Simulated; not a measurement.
# LaS: squeezing one contact

The task here is to estimate one member of a computed series from the others.

Computed with an electronic-structure code (DFT PBE, with the methods named in each step, unless a step's input says otherwise).

1 further run of the same task is left out (it didn't finish). Runs told in other sessions of the task aren't counted.

## The structure to begin with

The structure is cubic, space group Fm-3m (No. 225). Conventional cell: a = 5.854 Å, b = 5.854 Å, c = 5.854 Å, α = 90.00°, β = 90.00°, γ = 90.00°. La (site symmetry m-3m) is surrounded by 6 S at 2.93 Å. S (site symmetry m-3m) is surrounded by 6 La at 2.93 Å.

Coordinates:

```
La S
1.0
     0.00000    2.92700    2.92700
     2.92700    0.00000    2.92700
     2.92700    2.92700    0.00000
La S
1 1
Cartesian
  0.0000 0.0000 0.0000
  2.9270 2.9270 2.9270
```

Atoms are numbered in the order of the input: La1, S2.

Set-up of the first run:

File input.yaml:

```yaml
crystal:
  lattice:
    - [0.0, 2.927, 2.927]
    - [2.927, 0.0, 2.927]
    - [2.927, 2.927, 0.0]
  atoms:
    - { symbol: La, position: [0.0, 0.0, 0.0] }
    - { symbol: S, position: [0.5, 0.5, 0.5] }
kpoints:
  mp_grid: { grid: [7, 7, 7] }
scf:
  occupations: { method: fermi_dirac, width: 0.03 }
hamiltonian:
  xc: pbe
  pseudopotentials: { kind: all_electron, lapw: { basis_error: 0.001 } }
output:
  forces: true
  stress: true
  eigenvalues: true
  populations: true
```

Run with:

```
$ dft run input.yaml --threads 1 --pin off --max-ram 2048MiB --backend cpu --events-out ev --progress --plain --runs-dir out
```

Steps of the session up to this table: The bond as given, LAPW; Shortest bond scaled by 1, crystal datasets; Shortest bond scaled by 1.1, LAPW; Shortest bond scaled by 1.1, crystal datasets; Shortest bond scaled by 0.94, LAPW; Shortest bond scaled by 0.88, LAPW; Shortest bond scaled by 0.76, LAPW; Shortest bond scaled by 0.76, norm-conserving.

One table of the session follows, with a row left open; its other results are not shown here.

```
          method  length (Å)  force along the bond (eV/Å)  pressure (GPa)  largest force (eV/Å)
            LAPW       2.225                        8.256           18.99                 8.256
            LAPW       2.576                        2.620            5.25                 2.620
            LAPW       2.751                        1.161            2.25                 1.161
            LAPW       2.927                        0.000            1.31                 0.000
            LAPW       3.220                       -2.091            4.00                 2.091
             PAW       2.225                            ?               ?                     ?
             PAW       2.576                        2.620            5.22                 2.620
             PAW       2.751                        1.161            2.22                 1.161
             PAW       2.927                        0.000            1.28                 0.000
             PAW       3.220                       -2.091            3.97                 2.091
crystal datasets       2.927                        0.000            1.31                 0.000
crystal datasets       3.220                       -2.091            4.00                 2.091
 norm-conserving       2.225                        8.218           18.82                 8.218
```

**Question.** Estimate the row for PAW, 2.225.

The run gave: force along the bond (eV/Å): 8.275; pressure (GPa): 19.00; largest force (eV/Å): 8.275. In the column «force along the bond (eV/Å)» it is the highest.

Caveats from the session: Warnings in the runs' records: crystal datasets made, gradients without spin orbit.

Timing: 13 timed runs behind this (inputs of 2 atoms) needed 1.5 to 32 s of wall time each (median 5.7 s), on one thread of Arm Neoverse V1. The hosts were shared with other jobs. The program was a development build.
